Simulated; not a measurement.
# GdGa2: relaxing the atoms in a fixed cell

The start is GdGa2, a database structure at a slightly changed volume. Where does it settle when we relax the atoms in a fixed cell, and what is it like there?

Method: DFT, PBE, with U_eff = 4.89 eV on Gd f, collinear spin, plane waves, PAW.

## 1. The system as given

The structure is hexagonal, space group P6/mmm (No. 191). Conventional cell: a = 4.266 Å, b = 4.266 Å, c = 4.179 Å, α = 90.00°, β = 90.00°, γ = 120.00°. Gd (site symmetry 6/mmm) is surrounded by 12 Ga at 3.23 Å. Around Ga (site symmetry -6m2) lie 3 Ga at 2.46 Å.

As a file:

```
CELL_PARAMETERS angstrom
4.26569 0.00000 0.00000
-4.26569 7.38839 0.00000
0.00000 0.00000 4.17882
ATOMIC_POSITIONS crystal
Gd 0.00000 0.00000 0.00000
Gd 0.00000 0.50000 0.00000
Ga 0.33330 0.33335 0.50000
Ga 0.33330 0.83335 0.50000
Ga 0.66660 0.16665 0.50000
Ga 0.66660 0.66665 0.50000
```

The first density is read from a saved solution for the starting cell.

## 2. The relaxation

input.yaml

```yaml
crystal:
  lattice:
    - [4.265686, 0.0, 0.0]
    - [-4.265686, 7.38839441, 0.0]
    - [0.0, 0.0, 4.17881671]
  atoms:
    - { symbol: Gd, position: [0.0, 0.0, 0.0], spin: 7.0 }
    - { symbol: Gd, position: [0.0, 0.5, 0.0], spin: -7.0 }
    - { symbol: Ga, position: [0.3333, 0.33335, 0.5] }
    - { symbol: Ga, position: [0.3333, 0.83335, 0.5] }
    - { symbol: Ga, position: [0.6666, 0.16665, 0.5] }
    - { symbol: Ga, position: [0.6666, 0.66665, 0.5] }
  symmetry: { detect: false, time_reversal: true }
kpoints:
  mp_grid: { grid: [6, 3, 6], shift: [0, 0, 0] }
magnetization:
  spin_polarized: true
scf:
  occupations: { method: gaussian, width: 0.1663 }
  lower_state_search: "off"
hamiltonian:
  pseudopotentials: { kind: paw }
  xc: pbe
  hubbard:
    projectors: all-electron-ortho-atomic
    sites: [{ species: Gd, l: f, u_eff: 4.89 }]
basis:
  ecutwfc: 420
  fft_grid_basis: typed
relax:
  max_steps: 60
output:
  forces: true
  stress: true
  eigenvalues: true
  bader: true
  populations: true
  elf: true
  write_potential: true
  volumetric_format: npy
  dos:
    e_range: [-12, 8]
    de: 0.05
    projected: { site_lists: { Ga: [Ga], Gd: [Gd] } }
  write_density: true
checkpoint:
  read: saved_state
```

The run is started by

```console
$ dft run input.yaml --threads 2 --pin off --max-ram 4096MiB --backend cpu --events-out ev --progress --plain --runs-dir out
```

Output, cut to the lines that bear on the results:

```text
Warning: output.stress: scf.convergence.dr2_threshold = 1e-7 eV (the SCF's general default) is looser than the 6e-10 eV advised for a printed stress (1e-10 eV for each atom of the cell: 6). What an SCF threshold leaves in a stress goes as its square root, and in the free energy as the [...]
Warning: checkpoint.read: basis.xc_grid differs: saved 1, current 2 (points along each axis for each point of the dense box; where the key is left out runs that use forces, runs that use the stress, dielectric runs by a finite field, finite-displacement phonons, runs of [...]
Warning: RAYON_NUM_THREADS=2 ignored (pool sized by the plan → 2); use --threads N
Gd: projections on atomic orbitals take those of the free atom [Kr 4d10] 4f7 5s2 5p6 5d1 6s2, of charge +0.00 (hamiltonian.pseudopotentials.projection_atoms); the dataset's partial waves leave at most 2.5e-4 of an orbital's norm unspanned inside its sphere
Ga: projections on atomic orbitals take those of the free atom [Ar] 3d10 4s2 4p1, of charge +0.00 (hamiltonian.pseudopotentials.projection_atoms); the dataset's partial waves leave at most 1.1e-6 of an orbital's norm unspanned inside its sphere
the start keeps a symmetry that the run doesn't impose, so 6 atoms are moved at random by 1.00e-2 Å, to let the relaxation leave a saddle point. relax.escape_saddle: false keeps them in place
[...]
Pseudopotentials: kind: paw
Pseudopotential: Gd, paw, valence charge 18, recommended cutoff 420 eV (normal), Gd.paw
Pseudopotential: Ga, paw, valence charge 13, recommended cutoff 420 eV (normal), Ga.paw
Functional definition: PBE
[...]
Crystal: 6 atoms, lattice volume = 131.702 Å³
Basis set: ecut = 420 eV, 2567 PW (Γ), exchange–correlation on 60×120×60 points (8 copies of the dense FFT grid, shifted against one another)
Bands: 62, of which v1, the nominal top of the filled ones, is band 44 counted from 1 (43 counted from 0)
Symmetry: 1 space group operations
k-points: 56 of 108 (time reversal used)
[...]
Starting moments: Σ|m| = 14 μB on 2 of 6 sites; this step starts from the density that it was given
[...]
SCF iter   1: F=—  HF=-33800.227579 eV  |F-HF|=—  |Δ(HF+E_count)|=         —  Δρ=8.75e-4 (↑8.75e-4 ↓8.75e-4)  dr2=2.97e-3  dr2_m=2.33e-4  M=-0.000 μB ∫|m|=14.752 μB  β_m=1.00  ethr=3.31e-6  ⟨swp⟩=2.3  Hψ=36997  notcnv=0
[...]
spin=Collinear: Kerker preconditioning applied to the charge; magnetization (m = ρ↑ − ρ↓) channel mixes plain (no charge-response kernel on spin).
[...]
spin-set hold released at iteration 8 (site moments contracting): the magnetisation degrees of freedom join the quasi-Newton model from the next iteration; the mixer history was flushed
[...]
spin=Collinear: Kerker preconditioning applied to the charge; magnetization (m = ρ↑ − ρ↓) channel mixes plain (no charge-response kernel on spin).
[...]
relax step   1: F+E_penalty+E_count = -33800.22852207 eV  Δ(F+E_penalty+E_count) = +0.000e0 eV  max|allowed force component| = 8.555e-2 eV/Å  Δτ_max = 0.0000 Å  (7 SCF iters, accepted)
[...]
spin=Collinear: Kerker preconditioning applied to the charge; magnetization (m = ρ↑ − ρ↓) channel mixes plain (no charge-response kernel on spin).
SCF iter   2: F=—  HF=-33800.211288 eV  |F-HF|=—  |Δ(HF+E_count)|=   1.60e-2  Δρ=7.17e-3 (↑6.12e-3 ↓7.17e-3)  dr2=4.30e-3  dr2_m=5.29e-2  M=-0.000 μB ∫|m|=14.746 μB  β_m=0.65  ethr=7.52e-6  ⟨swp⟩=2.0  Hψ=8792  notcnv=0  defer=929
```

## 3. The output, continued

Output, continued, cut to the lines that bear on the results:

```text
SCF iter   3: F=—  HF=-33800.229753 eV  |F-HF|=—  |Δ(HF+E_count)|=   1.85e-2  Δρ=1.85e-4 (↑1.85e-4 ↓1.42e-4)  dr2=5.19e-4  dr2_m=1.19e-5  M=-0.000 μB ∫|m|=14.746 μB  β_m=0.82  ethr=4.88e-6  ⟨swp⟩=2.5  Hψ=10916  notcnv=0  defer=929
[...]
relax step   2: F+E_penalty+E_count = -33800.22966067 eV  Δ(F+E_penalty+E_count) = -1.139e-3 eV  max|allowed force component| = 3.342e-2 eV/Å  Δτ_max = 0.0227 Å  (8 SCF iters, dr2 threshold 4.57e-7 eV, accepted)
[...]
relax step   3: F+E_penalty+E_count = -33800.22989530 eV  Δ(F+E_penalty+E_count) = -2.346e-4 eV  max|allowed force component| = 5.304e-3 eV/Å  Δτ_max = 0.0077 Å  (7 SCF iters, accepted)
WARN: the relaxation ended near the 4 symmetry operations of its rattled start. A stable structure does so, and so can a saddle point along a move or strain that wasn't checked. `relax.random_displacement` or `relax.escape_saddle: true` tries the moves, and a distorted `crystal.lattice` a strain
SCF converged after 7 iterations
Magnetization: 0.0000 μB (44.0000 up, 44.0000 down)
[...]
    - { symbol: Gd, position: [0.0008555481126305553, 0.5006387989954465, 0.000728557244563711] }
    - { symbol: Ga, position: [0.3339980465900326, 0.3337816941416977, 0.5007301364516411] }
    - { symbol: Ga, position: [0.3340675979716707, 0.8338370016782168, 0.501093156630071] }
    - { symbol: Ga, position: [0.6675179862078626, 0.16746118058419365, 0.5005249316140905] }
    - { symbol: Ga, position: [0.6675271748703887, 0.6674014416650881, 0.5006575319475418] }
--- Löwdin populations: 6 sites ---
  site symbol       q [e]    m [muB]
     0     Gd     17.3364     7.3230
     1     Gd     17.3364    -7.3230
     2     Ga     13.3138     0.0050
     3     Ga     13.3138    -0.0050
     4     Ga     13.3138    -0.0050
     5     Ga     13.3138     0.0050
  spilling = 0.000817 (of n_electrons = 88.000000)
--- Bader charges: 6 sites ---
  site symbol  charge [e]  shift [e]    m [muB]
     0     Gd      1.3976     0.0000     7.2268
     1     Gd      1.3976     0.0000    -7.2268
     2     Ga     -0.6987     0.0000    -0.0124
     3     Ga     -0.6989     0.0000     0.0125
     4     Ga     -0.6987     0.0000     0.0125
     5     Ga     -0.6989     0.0000    -0.0125
  estimated error of the sums over rays = 4.0e-4 e
```

Run time: 6.1 min. Hardware: 2 threads of Arm Neoverse V1, shared host; peak memory 1.1 GiB.

Step by step:

```
step  energy from step 1 (eV/cell)  largest force component (eV/Å)
   1                        0.0000                          0.0856
   2                       -0.0011                          0.0334
   3                       -0.0014                          0.0053
```

Step 1 is the start, which the program shook by about 0.01 Å to leave a possible saddle point.

## 4. Total and projected density of states

Counts of states in windows (eV from the Fermi level; tetrahedra), total and projected:

```
from    to  total    up  down  Ga s  Ga p  Gd d   Gd f
-8.0  -7.0  16.02  8.02  8.02  1.23  0.54  0.27  13.87
-7.0  -6.0   0.48  0.24  0.24  0.24  0.14  0.07   0.02
-6.0  -5.0   1.57  0.78  0.78  0.65  0.63  0.22   0.01
-5.0  -4.0   1.09  0.55  0.55  0.42  0.48  0.17   0.01
-4.0  -3.0   1.09  0.55  0.55  0.21  0.62  0.17   0.00
-3.0  -2.0   2.67  1.33  1.33  0.18  1.83  0.45   0.01
-2.0  -1.0   3.33  1.67  1.67  0.11  2.27  0.79   0.01
-1.0   0.0   4.19  2.09  2.09  0.05  2.04  1.97   0.02
 0.0   1.0   1.96  0.98  0.98  0.07  0.54  1.27   0.03
 1.0   2.0   2.93  1.46  1.46  0.38  0.62  1.35   0.42
 2.0   3.0  16.44  8.23  8.21  0.54  0.72  2.29  12.53
```

## 5. Populations, charges, moments

By element, from the tables in the log (a charge is positive for electrons lost): Löwdin charges also hold the electrons that the projection spills.

```
element  atoms  Bader charge (e)  Bader volume (Å³)  Löwdin charge (e)  Bader moment, size (μB)
     Gd      2             +1.40               20.4              +0.66                     7.23
     Ga      4             -0.70               22.7              -0.31                     0.01
```

Occupation eigenvalues of the Hubbard shells:

```
atom  shell  spin                         eigenvalues
 Gd1      f    up  1.00 1.00 1.00 1.00 1.00 1.00 1.00
 Gd1      f  down  0.00 0.00 0.00 0.00 0.00 0.00 0.00
 Gd2      f    up  0.00 0.00 0.00 0.00 0.00 0.00 0.00
 Gd2      f  down  1.00 1.00 1.00 1.00 1.00 1.00 1.00
```

The main site moments: Gd1 up, Gd2 down.

## 6. Real-space fields

Maps in the plane spanned by a and b at height 0.001 along c (axes of the input's cell), one cell: a runs left to right (13 points from zero), b bottom to top (26 points), 120° apart. Inside the augmentation spheres the fields are the smooth ones.

Valence density. Ten steps from '0' (0.07 e/Å³) to '9' (13.60 e/Å³), finer at the low end (step k begins (100^(k/10) - 1)/99 of the way up):
```
9852000002589
7520000002577
3200000002355
1000000001222
0000000000000
0000000000000
0000000000000
0000000000000
1222100000000
3553200000002
7875200000025
9985200000258
9973100001379
9852000002579
7520000002577
3200000002355
1000000001222
0000000000000
0000000000000
0000000000000
0000000000000
1222100000000
3553200000002
7875200000025
9985200000258
9973100001379
```

Spin density. Values in e/Å³, 26 rows by 13 columns:
```
  8.93   2.72   0.24   0.04   0.01   0.01   0.01   0.01   0.01   0.03   0.24   2.71   8.91
  1.43   0.23   0.04   0.01   0.01   0.01   0.01   0.01   0.01   0.04   0.23   1.42   2.68
  0.09   0.03   0.01   0.01   0.00   0.00   0.00   0.01   0.01   0.03   0.09   0.23   0.23
  0.02   0.01   0.00   0.00   0.00   0.00   0.00   0.00   0.01   0.02   0.03   0.05   0.03
  0.01   0.00   0.00   0.00   0.00   0.00   0.00   0.00   0.01   0.01   0.02   0.02   0.01
  0.00   0.00   0.00  -0.01  -0.01   0.00   0.00   0.00   0.01   0.01   0.01   0.01   0.01
  0.00  -0.01  -0.01  -0.01  -0.01  -0.01   0.00   0.00   0.00   0.01   0.01   0.00   0.00
 -0.01  -0.01  -0.02  -0.02  -0.01  -0.01   0.00   0.00   0.00   0.00   0.00   0.00   0.00
 -0.02  -0.04  -0.05  -0.04  -0.02  -0.01   0.00   0.00   0.00   0.00   0.00   0.00  -0.01
 -0.10  -0.25  -0.25  -0.10  -0.03  -0.01  -0.01   0.00   0.00   0.00  -0.01  -0.01  -0.03
 -1.51  -2.84  -1.52  -0.24  -0.04  -0.01  -0.01  -0.01  -0.01  -0.01  -0.01  -0.04  -0.24
 -9.16  -9.18  -2.81  -0.25  -0.04  -0.01  -0.01  -0.01  -0.01  -0.01  -0.04  -0.24  -2.78
-15.60  -9.08  -1.49  -0.10  -0.02  -0.01  -0.01  -0.01  -0.01  -0.02  -0.10  -1.46  -9.02
 -8.93  -2.73  -0.24  -0.04  -0.01  -0.01  -0.01  -0.01  -0.01  -0.03  -0.24  -2.70  -8.90
 -1.43  -0.23  -0.04  -0.01  -0.01  -0.01  -0.01  -0.01  -0.01  -0.04  -0.23  -1.42  -2.67
 -0.09  -0.03  -0.01  -0.01   0.00   0.00   0.00  -0.01  -0.01  -0.03  -0.09  -0.23  -0.23
 -0.02  -0.01   0.00   0.00   0.00   0.00   0.00   0.00  -0.01  -0.02  -0.03  -0.05  -0.03
 -0.01   0.00   0.00   0.00   0.00   0.00   0.00   0.00  -0.01  -0.01  -0.02  -0.02  -0.01
  0.00   0.00   0.00   0.01   0.01   0.00   0.00   0.00  -0.01  -0.01  -0.01  -0.01  -0.01
  0.00   0.01   0.01   0.01   0.01   0.01   0.00   0.00   0.00  -0.01  -0.01   0.00   0.00
  0.01   0.01   0.02   0.02   0.01   0.01   0.00   0.00   0.00   0.00   0.00   0.00   0.00
  0.02   0.04   0.05   0.04   0.02   0.01   0.00   0.00   0.00   0.00   0.00   0.00   0.01
  0.10   0.25   0.25   0.10   0.03   0.01   0.01   0.00   0.00   0.00   0.01   0.01   0.03
  1.51   2.84   1.52   0.24   0.04   0.01   0.01   0.01   0.01   0.01   0.01   0.04   0.24
  9.16   9.17   2.80   0.24   0.04   0.01   0.01   0.01   0.01   0.01   0.04   0.24   2.79
 15.60   9.06   1.48   0.10   0.02   0.01   0.01   0.01   0.01   0.02   0.10   1.47   9.03
```

Atoms within 0.2 Å of the plane, in fractions of a and b: Gd at (0.00, 0.00), Gd at (0.00, 0.50).

Along short contacts, where the density is least:

```
contact  length (Å)  minimum at (fraction)  density (e/Å³)   ELF
Ga3–Ga5       2.461                   0.50           0.378  0.51
Gd2–Ga4       3.228                   0.50           0.139  0.20
```

```
fraction  Ga3–Ga5  Gd2–Ga4
     0.2     4.58     4.02
     0.3    0.913    0.859
     0.4    0.459     0.21
     0.5    0.378    0.139
     0.6    0.459    0.191
     0.7    0.913     0.38
     0.8     4.58     1.46
```

(Smooth valence density in e/Å³ at fractions of each contact.)

## 7. Results

| quantity | value |
| --- | --- |
| moves | 2 |
| energy gained | 0.2 meV/atom |
| largest move | 0.00 Å |
| space group (0.01 Å), before / after | P6/mmm / P6/mmm |
| pressure left in the fixed cell | -1.1 GPa |
| character | metal |
| density of states, mean within 0.25 eV of the Fermi level | 2.7 per eV per cell |
| Bader charges | Gd +1.40, Ga -0.70 e |
| net moment | 0.00 μB per cell |
| largest moment | 7.23 μB on Gd (Bader basin) |

**Reading.** In the fixed cell the atoms end where they began within the cell. It is a metal; within 0.25 eV of the Fermi level the density of states averages 2.7 per eV per cell, mostly Gd d (61 %) and Ga p (34 %). The moments, up to 7.23 μB on Gd, are compensated: the net moment is 0.00 μB per cell against 14.75 μB of absolute spin density. Gd loses most charge (+1.40 e on average) and Ga gains most (-0.70 e).

Keep in mind: the program displaced the start to leave a saddle point; one start, so the state may not be the lowest; wide smearing; the SCF threshold is loose for a stress.
